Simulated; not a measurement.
## AlAs under changes of volume

One of the cells (22.675 Å³/atom); the others are scaled copies at fixed shape and fractional positions:

```
CELL_PARAMETERS angstrom
0.00000 2.83040 2.83040
2.83040 0.00000 2.83040
2.83040 2.83040 0.00000
ATOMIC_POSITIONS crystal
As 0.75000 0.75000 0.75000
Al 0.00000 0.00000 0.00000
```

```yaml
Program: an electronic-structure code
Functional: B3LYP
Potentials_or_basis: built-in PAW
Cutoff: "420 eV (not typed: the program's choice for these potentials)"
k_mesh: 4 × 4 × 4
Occupations: fermi-dirac, width 0.05 eV
Spin: no spin polarisation
```

```tsv
volume (Å³/atom)	energy over the lowest point (meV/atom)	pressure (GPa)	gap on the mesh (eV)
21.314	?	?	?
21.768	37.08	6.8	2.70
22.221	20.52	4.9	2.73
22.675	9.15	3.2	2.76
23.128	2.49	1.6	2.79
23.582	0.00	0.2	2.81
24.035	1.34	-1.1	2.83
```

**Question.** What does the run at 21.314 Å³/atom give?

**Answer.** Energy over the lowest point 59.32 meV/atom; pressure 8.9 GPa; gap on the mesh 2.67 eV.

Worked out: A Birch-Murnaghan fit of order 3 (a polynomial in V^(-2/3)) to the other rows has its minimum at 23.64 Å³/atom with B0 = V·E''(V) = 69 GPa and B' = 4.5. It gives 59.47 meV/atom at 21.314 Å³/atom, against the run's 59.32, and -dE/dV = 9.0 GPa, against 8.9. A straight line through the other rows of the gap, of slope 1.33 eV per unit of ln V, extrapolates to 2.68 eV, against the run's 2.67.

Energies are extrapolated to zero smearing.

Caveats: all runs use coarse meshes; the PAW data sets come from PBE, with cores solved anew for the run's functional, which leaves a small shift of forces and pressure; the thresholds are loose for stress.

A mesh can miss the band edges. Spin-orbit coupling on As is left out.

Run times: 7 timed runs behind this (B3LYP single point; inputs of 2 atoms) took 11 to 12 s of wall time each (median 11 s), on 2 threads of Arm Neoverse N1. Launch command: `dft run input.yaml --threads 2 --pin off --max-ram 5632MiB --backend cpu --events-out ev --progress --plain --runs-dir out`. The hosts were shared with other jobs. The program was a development build.
